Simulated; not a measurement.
Nb2O5:

```
Nb O
1.0
     6.50374   -1.92941    0.00000
     6.50374    1.92941    0.00000
    -0.05884    0.00000    4.01819
Nb O
2 5
Cartesian
  1.9019 0.0000 0.2735
  11.0468 0.0000 3.7447
  4.0375 0.0000 3.9964
  8.9111 0.0000 0.0218
  0.0000 0.0000 0.0000
  1.9083 0.0000 2.0719
  11.0404 0.0000 1.9463
```

The cell comes from a database or a generator and needn't be the stable form of this composition.

```yaml
Program: an electronic-structure code
Task: relaxation of cell and atoms
Functional: BLYP
Potentials_or_basis: built-in PAW
Cutoff: "420 eV (not typed: the program's choice for these potentials)"
k_mesh: 5 × 5 × 5
Occupations: fermi-dirac, width 0.05 eV
Spin: no spin polarisation
```

At the start: volume 14.41 Å³/atom.

Q: How do energy, volume and symmetry change on relaxing?

A: It ends after 9 steps and the volume is 14.72 Å³/atom (+2.1 %); space group C2/m (No. 12, to 0.05 Å).

Step by step:
| step | energy change (eV) | largest force (eV/Å) | volume (Å³) |
| --- | --- | --- | --- |
| 1 | 0.0000 | 0.2532 | 100.84 |
| 2 | -0.0135 | 0.1946 | 102.87 |
| 3 | -0.0158 | 0.1180 | 102.70 |
| 4 | -0.0170 | 0.0428 | 102.65 |
| 5 | -0.0164 | 0.0213 | 102.91 |
| 6 | -0.0166 | 0.0093 | 102.87 |
| 7 | -0.0260 | 0.0099 | 102.87 |
| 8 | -0.0255 | 0.0011 | 103.01 |
| 9 | -0.0262 | 0.0010 | 103.01 |

Final structure:
```
Nb O
1.0
     6.55834   -1.93466    0.01682
     6.55834    1.93466    0.01682
    -0.04894    0.00000    4.05897
Nb O
2 5
Cartesian
  1.9056 0.0000 0.2726
  11.1621 0.0000 3.8200
  4.0887 0.0000 4.0552
  8.9791 0.0000 0.0374
  0.0000 0.0000 0.0000
  1.9007 0.0000 2.0606
  11.1671 0.0000 2.0320
```

Caveat: the plane-wave basis is chosen anew once the cell has moved, so the energies of steps on either side of that aren't comparable; the pressure holds a Pulay correction of +0.7 GPa for the finite cutoff; the PAW data sets come from PBE, with cores solved anew for the run's functional, which leaves a small shift of forces and pressure.

The BLYP cell relaxation behind this (7 atoms in its input) took 25 s (wall time) on 4 threads of Arm Neoverse V1, with a peak memory of 0.5 GiB. Launch command: `dft run input.yaml --threads 4 --pin off --max-ram 11264MiB --backend cpu --events-out ev --progress --plain --runs-dir out`. The host was shared with other jobs. The program was a development build.
